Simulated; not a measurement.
# ZnCdSe2: the cost of one run

Program: an electronic-structure code. Level of theory: DFT LDA, scalar-relativistic, plane waves, PAW. These are calculated values, not measurements.

1 further run of the same task is left out (set aside as unsound or not needed).

## 1. The starting structure

Symmetry: R3m, No. 160, trigonal system. The conventional cell has a = 4.225 Å, b = 4.225 Å, c = 20.751 Å, α = 90.00°, β = 90.00°, γ = 120.00°. Zn (site symmetry 3m) has 4 Se at 2.47 to 2.55 Å as nearest neighbours. Around Cd (site symmetry 3m) lie 4 Se at 2.64 to 2.69 Å. Se (site symmetry 3m) is surrounded by 3 Zn at 2.55 Å and 1 Cd at 2.69 Å. Se (site symmetry 3m) has 1 Zn at 2.47 Å and 3 Cd at 2.64 Å as nearest neighbours.

As a file:

```
Zn Cd Se
1.0
     2.11248    1.21964    6.91684
    -2.11248    1.21964    6.91684
     0.00000   -2.43928    6.91684
Zn Cd Se
1 1 2
Direct
  0.49980 0.49980 0.49980
  0.00083 0.00083 0.00083
  0.13035 0.13035 0.13035
  0.61902 0.61902 0.61902
```

Source of the structure: the Materials Project (structure only).

## 2. Probe: one point at the start

Contents of input.yaml:

```yaml
crystal:
  lattice:
    - [2.1124767937, 1.2196390455, 6.9168359716]
    - [-2.1124767937, 1.2196390455, 6.9168359716]
    - [0.0, -2.439278091, 6.9168359716]
  atoms:
    - { symbol: Zn, position: [0.499804, 0.499804, 0.499804] }
    - { symbol: Cd, position: [0.000828, 0.000828, 0.000828] }
    - { symbol: Se, position: [0.130346, 0.130346, 0.130346] }
    - { symbol: Se, position: [0.619022, 0.619022, 0.619022] }
basis:
  ecutwfc: 420
kpoints:
  mp_grid: { grid: [6, 6, 6] }
hamiltonian:
  xc: lda
scf:
  occupations: { method: gaussian, width: 0.1 }
output:
  forces: true
  stress: true
  eigenvalues: true
```

Run with:

```console
> dft run input.yaml --threads 1 --pin off --max-ram 1228MiB --backend cpu --events-out ev --progress --plain --runs-dir out
```

What time and memory should one allow on 1 thread of an Arm CPU, shared host?

About 13 s, with a peak of 0.36 GiB.
